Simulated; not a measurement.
# GaNi (Pm-3m) in the unnamed code: convergence with k mesh

Aim: find how far k mesh must go before the results for GaNi settle, at PBEsol. This setting moves, with any that are tied to it; all else stays.

All numbers are computed with the unnamed code; they aren't measurements. Logs are shortened: lines on timing, memory, paths and dates and some standing lists are left out, and cuts for length are marked.

## 1. The crystal as given

Symmetry: Pm-3m, No. 221, cubic system. Conventional cell: a = 2.886 Å, b = 2.886 Å, c = 2.886 Å, α = 90.00°, β = 90.00°, γ = 90.00°. Ga (site symmetry m-3m) is surrounded by 8 Ni at 2.50 Å. Around Ni (site symmetry m-3m) lie 8 Ga at 2.50 Å.

## 2. With k mesh 3 × 3 × 3

The input, input.yaml:

```yaml
crystal:
  lattice:
    - [2.886, 0.0, 0.0]
    - [0.0, 2.886, 0.0]
    - [0.0, 0.0, 2.886]
  atoms:
    - { symbol: Ga, position: [0.0, 0.0, 0.0] }
    - { symbol: Ni, position: [0.5, 0.5, 0.5], spin: 1.0 }
hamiltonian:
  xc: pbesol
  pseudopotentials: { kind: paw, source: jth, xc_functional: pbe }
magnetization:
  spin_polarized: true
kpoints:
  mp_grid: { grid: [3, 3, 3] }
scf:
  occupations: { method: fermi_dirac, width: 0.1 }
output:
  forces: true
  stress: true
  eigenvalues: true
```

Potentials or basis: JTH PAW.

Run with:

```bash
$ dft run input.yaml --threads 2 --pin off --max-ram 5632MiB --backend cpu --events-out ev --progress --plain --runs-dir out
```

The log of the run:

```text
Warning: the checks of this Ga dataset prove no rule for summing its radial tables, as where they were carried onto another mesh than they were made on, and Gregory's rule is taken, under which a leading mesh point left out moves its sums only by what lay on the interval it spanned. That does not make them correct, and they differ from Quantum ESPRESSO's on this file; a re-export a fraction of a mesh step off can move them. hamiltonian.pseudopotentials.radial_quadrature: simpson_from_first_knot sums it by `pw.x`'s rule; on a PAW file no value gives `pw.x`'s numbers. What more to know: hamiltonian.pseudopotentials.radial_quadrature, in the input reference
Warning: the checks of this Ni dataset prove no rule for summing its radial tables, as where they were carried onto another mesh than they were made on, and Gregory's rule is taken, under which a leading mesh point left out moves its sums only by what lay on the interval it spanned. That does not make them correct, and they differ from Quantum ESPRESSO's on this file; a re-export a fraction of a mesh step off can move them. hamiltonian.pseudopotentials.radial_quadrature: simpson_from_first_knot sums it by `pw.x`'s rule; on a PAW file no value gives `pw.x`'s numbers. What more to know: hamiltonian.pseudopotentials.radial_quadrature, in the input reference
Warning: RAYON_NUM_THREADS=2 ignored (pool sized by the plan → 2); use --threads N
Engine: dft, x86_64-unknown-linux-gnu
Pseudopotentials: kind: paw
Pseudopotential: Ga, paw, valence charge 13, recommended cutoff 3600 eV (normal), Ga.paw
Pseudopotential: Ni, paw, valence charge 18, recommended cutoff 2400 eV (normal), Ni.paw
Functional definition: PBEsol
  exchange = pbesol_x
  correlation = pbesol_c
Crystal: 2 atoms, lattice volume = 24.037 Å³
Basis set: ecut = 3600 eV, 11753 PW (Γ), exchange–correlation on 120×120×120 points (8 copies of the dense FFT grid, shifted against one another)
Bands: 20, of which v1, the nominal top of the filled ones, is band 16 counted from 1 (15 counted from 0)
Symmetry: 48 space group operations
Space group: Pm-3m (ITA 221), of the structure as read, at distance tolerance 2.9e-5 Å
Magnetic group: BNS 221.92 (UNI 1594), of the structure as read, at distance tolerance 2.9e-5 Å
k-points: 4 of 27
Non-local potential: Ga, projectors of the file, l = 0: 2, l = 1: 2, l = 2: 2
Non-local potential: Ni, projectors of the file, l = 0: 2, l = 1: 2, l = 2: 2
PAW form: soft (Blöchl's): semilocal exchange-correlation on the pseudo side does not see the compensation charge
PAW frozen core: Ga, regenerated for the run's functional, and the local potential with it (the file was generated under x = pbe(κ = 0.804, μ = 0.2195149727645171), c = pbe(β = 0.06672455060314922))
PAW frozen core: Ni, regenerated for the run's functional, and the local potential with it (the file was generated under x = pbe(κ = 0.804, μ = 0.2195149727645171), c = pbe(β = 0.06672455060314922))
PAW one-centre angular grid: Ga, 590 points (default); XC on 64 Gauss nodes
PAW one-centre angular grid: Ni, 590 points (default); XC on 64 Gauss nodes
Initial density: superposition of atomic densities (chi_scale 0.1, normalization cell)
Starting moments: Σ|m| = 1 μB on 1 of 2 sites
Initial wavefunctions: pseudopotential atomic-orbital guess
Functional: x = pbesol(κ = 0.804, μ = 0.12345679012345678), c = pbesol(β = 0.046)
iter 1 solved again at ethr=2.62e-3 eV; its pass at ethr=3.10e-3 eV (dr2=8.14e-1 eV) is discarded
SCF iter   1: F=—  HF=-9546.438821 eV  |F-HF|=—  |Δ(HF+E_count)|=         —  Δρ=6.98e-2 (↑4.52e-2 ↓6.98e-2)  dr2=8.11e-1  dr2_m=6.41e-1  M=0.265 μB ∫|m|=0.267 μB  β_m=0.30  ethr=2.62e-3  ⟨swp⟩=1.0  Hψ=1301  notcnv=0
[... 17 lines left out ...]
WARN: the starting moments were not kept: the SCF closed with an absolute magnetisation of 7.3e-5 μB, where they sum to 1 μB in size (1 site). That is at most 0.1 of that sum. Measured as dr2_m measures the in/out step, that magnetisation stands 4.7e-9 eV from none, at or under the dr2_threshold of 1.0e-7 eV: it is no larger than a step whose dr2_m would equal this threshold. The system may hold no moment; this SCF shows only that its start led to no more than that. To try another start: raise the starting moments (crystal.atoms[].spin, magnetization.per_species, magnetization.initial_magnetization, or on a non-collinear deck that types none of these the spinor_matrix: blocks that start its atoms; where the total moment is fixed, keep their sum and leave initial_magnetization as it is; typed ones take the place of any that the run laid by itself, positive ones on a crystal's lanthanoids without a Hubbard term where scf.initial_density.shell_occupations: [] is typed) or, if the notice of its spin-set hold's release reads "site moments contracting" or "site moments show no strong build", lengthen the hold (scf.mixing.spin_hold: { on: { confirm: 4 } }). Each may lead to a state that holds a moment. A second SCF, from the converged charge density, with the starting moments and any scf.initial_density.shell_occupations laid on it anew, would have followed, and was not run: the deck does not ask for one (magnetization.retry_lost_moments is false, the default). To let it run, set magnetization.retry_lost_moments: true and run the deck again, where that key's refused combinations let it; where memory then withholds it, that run's warning says so.
SCF converged after 15 iterations
Magnetization: -0.0001 μB (15.5000 up, 15.5000 down)
Absolute magnetization: 0.0001 μB (∫|ρ↑−ρ↓|, with the PAW one-centre terms)
Spin contamination: 0.0000 ħ² per cell (⟨S²⟩ above its minimum at these occupations)
Per-site moments (μB) at R_I (Å): [(-6.9562465965833275e-6, 1.0309815925702797), (-5.5666753799874413e-5, 1.0309815925702797)]
Free energy (F): -9546.605616 eV
Harris-Foulkes:  -9546.605616 eV  (|F-HF|=4.18e-11)
Internal energy: -9546.538500 eV  (E = F + TS)
E sigma→0 (E₀):  -9546.572058 eV
Entropy (-TS):   -0.067116 eV (-33.558 meV/atom)
Fermi energy:    17.776398 eV
--- Per-component energies (eV) ---
  E_band       = -224.659388
  E_kinetic    = 926.855484
  E_local      = -4578.487165  (includes V_loc(G=0)·N_el)
  E_nonlocal   = -78.221223
  E_hartree    = 1662.097515
  E_xc         = -225.081589
  E_vxc        = -292.707917  (∫ρ·V_xc dr)
  E_paw        = -2828.857259  (= ΣΔE_a)
  E_vpaw       = 473.705976  (= ΣTr[D̂ρ^β])
  E_aug_tail   = 0.000035  (compensation charges beyond the density's cutoff)
  E_ewald      = -4425.904401
  E_core_change = 1.060103  (= ΣΔE_core)
  E_smearing   = -0.067116  (= −TS)
  E_closure    = 0.000000  (closes the sum)
  Σ components = -9546.605616   (vs F -9546.605616, Δ=0.00e0)
--- Forces (eV/Å), atoms counted from 1 ---
  atom   1  Ga    -0.00000000    -0.00000000    -0.00000000
  atom   2  Ni     0.00000000     0.00000000     0.00000000
  max |Σ_I F_I| component: 5.62e-29 eV/Å
--- Stress (GPa, compression-positive) ---
       -2.148403       0.000000       0.000000
        0.000000      -2.148403       0.000000
        0.000000       0.000000      -2.148403
  P = ⅓ Tr σ = -2.1484 GPa (-21.484 kbar)
--- Band table (eV; the first three rows and the last of 8) ---
  k-point 0 ↑: bands = ["-85.2023", "-45.7503", "-45.7503", "-45.7503", "2.7989", "2.7989", "3.1379", "3.1379", "3.1379", "5.7484", "14.9046", "14.9046", "16.3713", "16.3713", "16.3713", "22.9041", "22.9041", "22.9041", "28.4891", "28.4891"]
  k-point 1 ↑: bands = ["-85.2013", "-45.7673", "-45.7489", "-45.7489", "2.8382", "2.9859", "3.0634", "3.0634", "3.1543", "7.8248", "13.3622", "15.0379", "15.7228", "15.7228", "16.3730", "17.4966", "25.8491", "25.8491", "29.1302", "30.1117"]
  k-point 2 ↑: bands = ["-85.2002", "-45.7658", "-45.7656", "-45.7476", "2.9046", "2.9205", "3.0559", "3.0662", "3.1545", "9.6772", "14.0353", "14.7774", "15.5394", "15.8990", "16.0687", "17.7129", "19.8034", "24.4662", "27.7909", "30.8321"]
  k-point 3 ↓: bands = ["-85.1992", "-45.7644", "-45.7642", "-45.7642", "2.9190", "2.9489", "2.9489", "3.1667", "3.1667", "11.1931", "14.2666", "14.2666", "16.1642", "16.1642", "16.3422", "20.1565", "20.1565", "20.3511", "26.0823", "26.1683"]
```

It took 12 s on 2 threads of Intel Xeon at 2.50GHz (Skylake/Cascade Lake), shared host; peak memory 0.66 GiB.

What came out:

```yaml
Free_energy: -9546.6056 eV
Pressure: -2.1 GPa
Band_gap_on_the_k_mesh: none (metal or under the smearing width)
Net_moment: 0.00 μB per cell
Absolute_moment: 0.00 μB per cell
```

## 3. With k mesh 4 × 4 × 4

input.yaml, as its differences from that of step 2:

```diff
@@ -14,3 +14,3 @@
 kpoints:
-  mp_grid: { grid: [3, 3, 3] }
+  mp_grid: { grid: [4, 4, 4] }
 scf:
```

Potentials or basis: JTH PAW.

Run with:

```bash
$ dft run input.yaml --threads 2 --pin off --max-ram 5632MiB --backend cpu --events-out ev --progress --plain --runs-dir out
```

Run time: 15 s. Hardware: 2 threads of Intel Xeon at 2.50GHz (Skylake/Cascade Lake), shared host; peak memory 0.77 GiB.

What came out:

```
Free energy            : -9546.7023 eV
Pressure               : -2.2 GPa
Band gap on the k mesh : none (metal or under the smearing width)
Net moment             : 0.00 μB per cell
Absolute moment        : 0.00 μB per cell
```

## 4. With k mesh 5 × 5 × 5

input.yaml, as its differences from that of step 3:

```diff
@@ -14,3 +14,3 @@
 kpoints:
-  mp_grid: { grid: [4, 4, 4] }
+  mp_grid: { grid: [5, 5, 5] }
 scf:
```

Run with:

```bash
$ dft run input.yaml --threads 2 --pin off --max-ram 5632MiB --backend cpu --events-out ev --progress --plain --runs-dir out
```

Run time: 16 s. Hardware: 2 threads of Intel Xeon at 2.50GHz (Skylake/Cascade Lake), shared host; peak memory 0.76 GiB.

What came out:

| Property | Result |
| --- | --- |
| Free energy | -9546.7092 eV |
| Pressure | -0.9 GPa |
| Band gap on the k mesh | none (metal or under the smearing width) |
| Net moment | 0.00 μB per cell |
| Absolute moment | 0.00 μB per cell |

## 5. With k mesh 7 × 7 × 7

input.yaml, as its differences from that of step 4:

```diff
@@ -14,3 +14,3 @@
 kpoints:
-  mp_grid: { grid: [5, 5, 5] }
+  mp_grid: { grid: [7, 7, 7] }
 scf:
```

Run with:

```bash
$ dft run input.yaml --threads 2 --pin off --max-ram 5632MiB --backend cpu --events-out ev --progress --plain --runs-dir out
```

It took 29 s on 2 threads of Intel Xeon at 2.50GHz (Skylake/Cascade Lake), shared host; peak memory 0.92 GiB.

What came out:

```
Free energy            : -9546.7342 eV
Pressure               : -1.6 GPa
Band gap on the k mesh : none (metal or under the smearing width)
Net moment             : 0.00 μB per cell
Absolute moment        : 0.00 μB per cell
```

## 6. With k mesh 8 × 8 × 8

input.yaml, as its differences from that of step 5:

```diff
@@ -14,3 +14,3 @@
 kpoints:
-  mp_grid: { grid: [7, 7, 7] }
+  mp_grid: { grid: [8, 8, 8] }
 scf:
```

Potentials or basis: JTH PAW.

Run with:

```bash
$ dft run input.yaml --threads 2 --pin off --max-ram 5632MiB --backend cpu --events-out ev --progress --plain --runs-dir out
```

Run time: 47 s. Hardware: 2 threads of Intel Xeon at 2.50GHz (Skylake/Cascade Lake), shared host; peak memory 1.1 GiB.

The run converged. Its results:

| Quantity | Value |
| --- | --- |
| Free energy | -9546.7310 eV |
| Pressure | -1.7 GPa |
| Band gap on the k mesh | none (metal or under the smearing width) |
| Net moment | 0.00 μB per cell |
| Absolute moment | 0.00 μB per cell |

## 7. With k mesh 10 × 10 × 10

input.yaml, as its differences from that of step 6:

```diff
@@ -14,3 +14,3 @@
 kpoints:
-  mp_grid: { grid: [8, 8, 8] }
+  mp_grid: { grid: [10, 10, 10] }
 scf:
```

Run with:

```bash
$ dft run input.yaml --threads 2 --pin off --max-ram 5632MiB --backend cpu --events-out ev --progress --plain --runs-dir out
```

Run time: 67 s. Hardware: 2 threads of Intel Xeon at 2.50GHz (Skylake/Cascade Lake), shared host; peak memory 1.4 GiB.

It converged, with:

```
Free energy            : -9546.7240 eV
Pressure               : -1.5 GPa
Band gap on the k mesh : none (metal or under the smearing width)
Net moment             : 0.00 μB per cell
Absolute moment        : 0.00 μB per cell
```

## 8. With k mesh 13 × 13 × 13

input.yaml, as its differences from that of step 7:

```diff
@@ -14,3 +14,3 @@
 kpoints:
-  mp_grid: { grid: [10, 10, 10] }
+  mp_grid: { grid: [13, 13, 13] }
 scf:
```

Run with:

```bash
$ dft run input.yaml --threads 2 --pin off --max-ram 5632MiB --backend cpu --events-out ev --progress --plain --runs-dir out
```

Run time: 99 s. Hardware: 2 threads of Intel Xeon at 2.50GHz (Skylake/Cascade Lake), shared host; peak memory 1.7 GiB.

Results (log left out):

```yaml
Free_energy: -9546.7264 eV
Pressure: -1.6 GPa
Band_gap_on_the_k_mesh: none (metal or under the smearing width)
Net_moment: 0.00 μB per cell
Absolute_moment: 0.00 μB per cell
```

## 9. With k mesh 15 × 15 × 15

input.yaml, as its differences from that of step 8:

```diff
@@ -14,3 +14,3 @@
 kpoints:
-  mp_grid: { grid: [13, 13, 13] }
+  mp_grid: { grid: [15, 15, 15] }
 scf:
```

Potentials or basis: JTH PAW.

Run with:

```bash
$ dft run input.yaml --threads 2 --pin off --max-ram 5632MiB --backend cpu --events-out ev --progress --plain --runs-dir out
```

It took 2.4 min on 2 threads of Intel Xeon at 2.50GHz (Skylake/Cascade Lake), shared host; peak memory 2.2 GiB.

Results (log left out):

| Quantity | Value |
| --- | --- |
| Free energy | -9546.7260 eV |
| Pressure | -1.5 GPa |
| Band gap on the k mesh | none (metal or under the smearing width) |
| Net moment | 0.00 μB per cell |
| Absolute moment | 0.00 μB per cell |

## 10. The series at a glance

```csv
k mesh,"energy less the tightest run, at zero smearing (meV/atom)",pressure (GPa),SCF cycles,CPU time (s),peak memory (GiB)
3 × 3 × 3,69.58,-2.15,15,21,0.66
4 × 4 × 4,10.75,-2.23,10,28,0.77
5 × 5 × 5,13.79,-0.91,10,28,0.76
7 × 7 × 7,-5.98,-1.64,10,49,0.92
8 × 8 × 8,-1.94,-1.65,11,84,1.1
10 × 10 × 10,1.42,-1.49,10,130,1.4
13 × 13 × 13,-0.39,-1.58,10,190,1.7
15 × 15 × 15,0.00,-1.55,11,280,2.2
```

Against the tightest run, the energy stays within 1 meV/atom from 13 × 13 × 13 on; the pressure stays within 0.1 GPa from 10 × 10 × 10 on. Meshes of other sizes hit other points, so gaps and Fermi surfaces needn't settle smoothly. The tightest run that finished is the yardstick and may itself not be fully converged.

Caveats: the starting moments weren't kept.
